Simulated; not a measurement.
# Sn2Pt (Fm-3m): further runs

The runs below take Sn2Pt through single point, with PBE.

Program: an electronic-structure code. These are calculated values, not measurements. Logs are shortened: lines on timing, memory, paths and dates and some standing lists are left out, and cuts for length are marked.

### 1 Starting point

The structure is cubic, space group Fm-3m (No. 225). The conventional cell has a = 6.425 Å, b = 6.425 Å, c = 6.425 Å, α = 90.00°, β = 90.00°, γ = 90.00°. Around Pt (site symmetry m-3m) lie 8 Sn at 2.78 Å. Sn (site symmetry -43m) is surrounded by 4 Pt at 2.78 Å.

### 2 Single point, PBE

input.yaml

```yaml
crystal:
  lattice:
    - [0.0, 3.2125, 3.2125]
    - [3.2125, 0.0, 3.2125]
    - [3.2125, 3.2125, 0.0]
  atoms:
    - { symbol: Pt, position: [0.0, 0.0, 0.0] }
    - { symbol: Sn, position: [0.75, 0.75, 0.75] }
    - { symbol: Sn, position: [0.25, 0.25, 0.25] }
hamiltonian:
  xc: pbe
  pseudopotentials: { kind: paw }
kpoints:
  mp_grid: { grid: [7, 7, 7] }
scf:
  occupations: { method: gaussian, width: 0.021 }
output:
  forces: true
  stress: true
  eigenvalues: true
  write_density: true
  write_potential: true
  elf: true
  volumetric_format: npy
```

Potentials or basis: built-in PAW.

Command:

```bash
dft run input.yaml --threads 2 --pin off --max-ram 5632MiB --backend cpu --events-out ev --progress --plain --runs-dir out
```

Output:

```text
Warning: RAYON_NUM_THREADS=2 ignored (pool sized by the plan → 2); use --threads N
Engine: dft, x86_64-unknown-linux-gnu
Pseudopotentials: kind: paw
Pseudopotential: Pt, paw, valence charge 18, recommended cutoff 420 eV (normal), Pt.paw
Pseudopotential: Sn, paw, valence charge 14, recommended cutoff 420 eV (normal), Sn.paw
Functional definition: PBE
  parameter kappa = 0.804
  parameter beta = 0.06672455060314922
  exchange = pbe_x(kappa = kappa, mu = beta*pi^2/3)
  correlation = pbe_c(beta = beta)
Crystal: 3 atoms, lattice volume = 66.307 Å³
Basis set: ecut = 420 eV, 1291 PW (Γ), exchange–correlation on 64×64×64 points (8 copies of the dense FFT grid, shifted against one another)
Bands: 28, of which v1, the nominal top of the filled ones, is band 23 counted from 1 (22 counted from 0)
Symmetry: 48 space group operations
Space group: Fm-3m (ITA 225), of the structure as read, at distance tolerance 4.0e-5 Å
k-points: 20 of 343
Non-local potential: Pt, projectors of the file, l = 0: 3, l = 1: 2, l = 2: 2, l = 3: 1
Non-local potential: Sn, projectors of the file, l = 0: 2, l = 1: 2, l = 2: 2, l = 3: 2
PAW form: soft (Blöchl's): semilocal exchange-correlation on the pseudo side does not see the compensation charge
PAW one-centre angular grid: Pt, 590 points (default); XC on 64 Gauss nodes
PAW one-centre angular grid: Sn, 590 points (default); XC on 64 Gauss nodes
Initial density: superposition of atomic densities (neutral atoms: chi_scale 0, normalization atom), corrected by the library's trained network
Initial wavefunctions: pseudopotential atomic-orbital guess
Functional: x = pbe(κ = 0.804, μ = 0.2195149727645171), c = pbe(β = 0.06672455060314922)
SCF iter   1: F=—  HF=-24572.682225 eV  |F-HF|=—  |Δ(HF+E_count)|=         —  Δρ=4.07e-3  dr2=2.10e-2  ethr=1.77e-3  ⟨swp⟩=6.8  Hψ=2441  notcnv=0
preconditioner: auto → none  [insulator: Δε(μ)=0.109 eV  Ē_g=17.192 eV  σ=0.021 eV  W_gap=0.75  n_scr=14 (ndim 8)  ℏωp=28.1 eV  f_vac=0.043  D(μ)=1.00/eV (n_scr^D=0)  ε∞_Penn≈3.7]
SCF iter   2: F=—  HF=-24572.684289 eV  |F-HF|=—  |Δ(HF+E_count)|=   2.06e-3  Δρ=5.30e-3  dr2=3.09e-2  ethr=4.57e-5  ⟨swp⟩=3.0  Hψ=1034  notcnv=0  defer=17
SCF iter   3: F=—  HF=-24572.678048 eV  |F-HF|=—  |Δ(HF+E_count)|=   6.24e-3  Δρ=4.51e-4  dr2=7.53e-5  ethr=4.57e-5  ⟨swp⟩=2.0  Hψ=772  notcnv=0  defer=17
SCF iter   4: F=—  HF=-24572.678131 eV  |F-HF|=—  |Δ(HF+E_count)|=   8.29e-5  Δρ=6.64e-5  dr2=1.39e-6  ethr=1.64e-7  ⟨swp⟩=2.0  Hψ=995  notcnv=0  defer=17
iter 5 did not close the SCF: its close was put off for the readings that it lacked (scf_convergence_deferred on its scf_iter line)
SCF iter   5: F=-24572.678134 eV  HF=-24572.678133 eV  |F-HF|=2.64e-7  |Δ(HF+E_count)|=   2.64e-6  Δρ=1.81e-5  dr2=8.96e-8  ethr=3.03e-9  ⟨swp⟩=2.0  Hψ=920  notcnv=0  defer=17
SCF iter   6: F=-24572.678134 eV  HF=-24572.678134 eV  |F-HF|=4.35e-9  |Δ(HF+E_count)|=   2.98e-7  Δρ=2.27e-6  dr2=1.57e-9  ethr=1.95e-10  ⟨swp⟩=9.6  Hψ=3930  notcnv=0
SCF 1 converged in 6 iterations: F = -24572.678134 eV  dr2 = 1.57e-9
SCF converged after 6 iterations
Free energy (F): -24572.678134 eV
Harris-Foulkes:  -24572.678134 eV  (|F-HF|=4.35e-9)
Internal energy: -24572.677913 eV  (E = F + TS)
E sigma→0 (E₀):  -24572.678024 eV
Entropy (-TS):   -0.000220 eV (-0.073 meV/atom)
Fermi energy:    14.751806 eV
--- Per-component energies (eV) ---
  E_band       = -363.653954
  E_kinetic    = 1016.286965
  E_local      = -3791.601643  (includes V_loc(G=0)·N_el)
  E_nonlocal   = 135.271282
  E_hartree    = 1889.720238
  E_xc         = -1028.516972
  E_vxc        = -497.473345  (∫ρ·V_xc dr)
  E_paw        = -17730.667143  (= ΣΔE_a)
  E_vpaw       = -1005.578023  (= ΣTr[D̂ρ^β])
  E_aug_tail   = 0.000198  (compensation charges beyond the density's cutoff)
  E_ewald      = -5063.170839
  E_smearing   = -0.000220  (= −TS)
  E_closure    = -0.000000  (closes the sum)
  Σ components = -24572.678134   (vs F -24572.678134, Δ=0.00e0)
--- Forces (eV/Å), atoms counted from 1 ---
  atom   1  Pt    -0.00000000     0.00000000     0.00000000
  atom   2  Sn     0.00000000    -0.00000000     0.00000000
  atom   3  Sn     0.00000000    -0.00000000     0.00000000
  max |Σ_I F_I| component: 3.24e-17 eV/Å
--- Stress (GPa, compression-positive) ---
        6.466048      -0.000000       0.000000
       -0.000000       6.466048       0.000000
        0.000000       0.000000       6.466048
  P = ⅓ Tr σ = 6.4660 GPa (64.660 kbar)
--- Band table (eV; the first three rows and the last of 20) ---
  k-point 0: bands = ["-84.3090", "-38.5548", "-38.5548", "-38.5548", "-7.3100", "-7.3100", "-7.2074", "-7.2074", "-7.2074", "-7.0639", "-7.0639", "-7.0639", "-6.9465", "-6.9465", "2.8175", "9.3214", "9.3214", "9.3214", "10.9952", "10.9952", "11.7774", "17.0703", "17.0703", "17.0703", "17.3878", "17.3878", "17.3878", "18.6520"]
  k-point 1: bands = ["-84.3090", "-38.5550", "-38.5549", "-38.5549", "-7.2923", "-7.2923", "-7.2046", "-7.2000", "-7.2000", "-7.0705", "-7.0705", "-7.0685", "-6.9651", "-6.9651", "3.0594", "8.6697", "9.4247", "9.4247", "10.9439", "10.9439", "12.4110", "14.7618", "16.0584", "16.0584", "17.5219", "17.7476", "17.7476", "18.6820"]
  k-point 2: bands = ["-84.3090", "-38.5552", "-38.5549", "-38.5549", "-7.2427", "-7.2427", "-7.1911", "-7.1793", "-7.1793", "-7.0893", "-7.0893", "-7.0863", "-7.0166", "-7.0166", "3.7578", "7.5637", "9.6481", "9.6481", "10.9002", "10.9002", "11.8717", "14.2896", "14.9102", "14.9102", "16.6712", "17.5879", "17.5879", "19.5721"]
  k-point 19: bands = ["-84.3090", "-38.5553", "-38.5552", "-38.5550", "-7.2284", "-7.2182", "-7.1945", "-7.1677", "-7.1336", "-7.1270", "-7.1049", "-7.0849", "-7.0477", "-7.0287", "6.3127", "6.4063", "8.5379", "9.3929", "10.5758", "10.7692", "11.0609", "11.3520", "12.5064", "15.9937", "17.5741", "18.9182", "20.2800", "20.6111"]
```

Run time: 0.67 s. Hardware: 2 threads of AMD EPYC 9R45 (Zen 5), shared host; peak memory 0.39 GiB.

What came out:

```
Free energy            : -24572.6781 eV
Pressure               : 6.5 GPa
Band gap on the k mesh : none (metal or under the smearing width)
```

Levels at points of the mesh, in eV from the Fermi level:
```tsv
k point	band 19	band 20	band 21	band 22	band 23	band 24	band 25	band 26	band 27	band 28
(0.00, 0.00, 0.00)	-3.76	-3.76	-2.97	2.32	2.32	2.32	2.64	2.64	2.64	3.90
```

### 3 Single point, PBE

Changes to input.yaml since step 2:

```diff
@@ -15,3 +15,3 @@
 scf:
-  occupations: { method: gaussian, width: 0.021 }
+  occupations: { method: gaussian, width: 0.022 }
 output:
@@ -20,5 +20 @@
   eigenvalues: true
-  write_density: true
-  write_potential: true
-  elf: true
-  volumetric_format: npy
```

Potentials or basis: built-in PAW.

Command:

```bash
dft run input.yaml --threads 2 --pin off --max-ram 5632MiB --backend cpu --events-out ev --progress --plain --runs-dir out
```

Run time: 0.52 s. Hardware: 2 threads of AMD EPYC 9R45 (Zen 5), shared host; peak memory 0.38 GiB.

It converged, with:

```yaml
Free_energy: -24572.6781 eV
Pressure: 6.5 GPa
Band_gap_on_the_k_mesh: none (metal or under the smearing width)
```

Levels at points of the mesh, in eV from the Fermi level:
| k point | band 21 | band 22 | band 23 | band 24 | band 25 | band 26 |
| --- | --- | --- | --- | --- | --- | --- |
| (0.00, 0.00, 0.00) | -2.97 | 2.32 | 2.32 | 2.32 | 2.64 | 2.64 |

Spin-orbit coupling is left out, which matters for the levels of Pt.

### 4 Single point, PBE

Changes to input.yaml since step 3:

```diff
@@ -15,3 +15,3 @@
 scf:
-  occupations: { method: gaussian, width: 0.022 }
+  occupations: { method: gaussian, width: 0.023 }
 output:
@@ -20 +20,5 @@
   eigenvalues: true
+  write_density: true
+  write_potential: true
+  elf: true
+  volumetric_format: npy
```

Potentials or basis: built-in PAW.

Command:

```bash
dft run input.yaml --threads 2 --pin off --max-ram 5632MiB --backend cpu --events-out ev --progress --plain --runs-dir out
```

Output:

```text
Warning: RAYON_NUM_THREADS=2 ignored (pool sized by the plan → 2); use --threads N
[... 9 set-up lines as earlier in the session ...]
Crystal: 3 atoms, lattice volume = 66.307 Å³
Basis set: ecut = 420 eV, 1291 PW (Γ), exchange–correlation on 64×64×64 points (8 copies of the dense FFT grid, shifted against one another)
Bands: 28, of which v1, the nominal top of the filled ones, is band 23 counted from 1 (22 counted from 0)
[... 2 set-up lines as earlier in the session ...]
k-points: 20 of 343
[... 3 set-up lines as earlier in the session ...]
[... 18 lines left out ...]
Internal energy: -24572.677913 eV  (E = F + TS)
E sigma→0 (E₀):  -24572.678034 eV
Entropy (-TS):   -0.000241 eV (-0.080 meV/atom)
Fermi energy:    14.750849 eV
--- Per-component energies (eV) ---
  E_band       = -363.653931
  E_kinetic    = 1016.286977
  E_local      = -3791.601671  (includes V_loc(G=0)·N_el)
  E_nonlocal   = 135.271288
  E_hartree    = 1889.720248
  E_xc         = -1028.516974
  E_vxc        = -497.473347  (∫ρ·V_xc dr)
  E_paw        = -17730.667141  (= ΣΔE_a)
  E_vpaw       = -1005.578013  (= ΣTr[D̂ρ^β])
  E_aug_tail   = 0.000198  (compensation charges beyond the density's cutoff)
  E_ewald      = -5063.170839
  E_smearing   = -0.000241  (= −TS)
  E_closure    = -0.000000  (closes the sum)
  Σ components = -24572.678155   (vs F -24572.678155, Δ=0.00e0)
--- Forces (eV/Å), atoms counted from 1 ---
  atom   1  Pt    -0.00000000    -0.00000000    -0.00000000
  atom   2  Sn     0.00000000    -0.00000000    -0.00000000
  atom   3  Sn     0.00000000     0.00000000    -0.00000000
  max |Σ_I F_I| component: 2.78e-17 eV/Å
--- Stress (GPa, compression-positive) ---
        6.466050      -0.000000       0.000000
       -0.000000       6.466050      -0.000000
       -0.000000       0.000000       6.466050
  P = ⅓ Tr σ = 6.4660 GPa (64.660 kbar)
--- Band table (eV; the first three rows and the last of 20) ---
  k-point 0: bands = ["-84.3090", "-38.5548", "-38.5548", "-38.5548", "-7.3100", "-7.3100", "-7.2074", "-7.2074", "-7.2074", "-7.0639", "-7.0639", "-7.0639", "-6.9465", "-6.9465", "2.8175", "9.3214", "9.3214", "9.3214", "10.9952", "10.9952", "11.7774", "17.0703", "17.0703", "17.0703", "17.3878", "17.3878", "17.3878", "18.6520"]
  k-point 1: bands = ["-84.3090", "-38.5550", "-38.5549", "-38.5549", "-7.2923", "-7.2923", "-7.2046", "-7.2000", "-7.2000", "-7.0705", "-7.0705", "-7.0685", "-6.9651", "-6.9651", "3.0594", "8.6697", "9.4247", "9.4247", "10.9439", "10.9439", "12.4110", "14.7618", "16.0584", "16.0584", "17.5219", "17.7476", "17.7476", "18.6820"]
  k-point 2: bands = ["-84.3090", "-38.5552", "-38.5549", "-38.5549", "-7.2427", "-7.2427", "-7.1911", "-7.1793", "-7.1793", "-7.0893", "-7.0893", "-7.0863", "-7.0166", "-7.0166", "3.7578", "7.5637", "9.6481", "9.6481", "10.9002", "10.9002", "11.8717", "14.2896", "14.9102", "14.9102", "16.6712", "17.5879", "17.5879", "19.5721"]
  k-point 19: bands = ["-84.3090", "-38.5553", "-38.5552", "-38.5550", "-7.2284", "-7.2182", "-7.1945", "-7.1677", "-7.1336", "-7.1270", "-7.1049", "-7.0849", "-7.0477", "-7.0287", "6.3127", "6.4063", "8.5379", "9.3929", "10.5758", "10.7692", "11.0609", "11.3520", "12.5064", "15.9937", "17.5741", "18.9182", "20.2800", "20.6111"]
```

It took 0.66 s on 2 threads of AMD EPYC 9R45 (Zen 5), shared host; peak memory 0.39 GiB.

What came out:

```
Free energy            : -24572.6782 eV
Pressure               : 6.5 GPa
Band gap on the k mesh : none (metal or under the smearing width)
```

Spin-orbit coupling is left out, which matters for the levels of Pt.

### 5 The runs side by side

| smearing | gap on the mesh (eV) | pressure (GPa) |
| --- | --- | --- |
| gaussian 0.021 eV | none | 6.5 |
| gaussian 0.022 eV | none | 6.5 |
| gaussian 0.023 eV | none | 6.5 |

Alike in all rows: task single point; level PBE; potentials or basis built-in PAW; no spin polarisation; cell as given; k mesh 7 × 7 × 7; cutoff (eV) 420.

Every run on the cell as given and a fine mesh finds a metal.

Absolute energies hang on the potentials; compare differences alone.
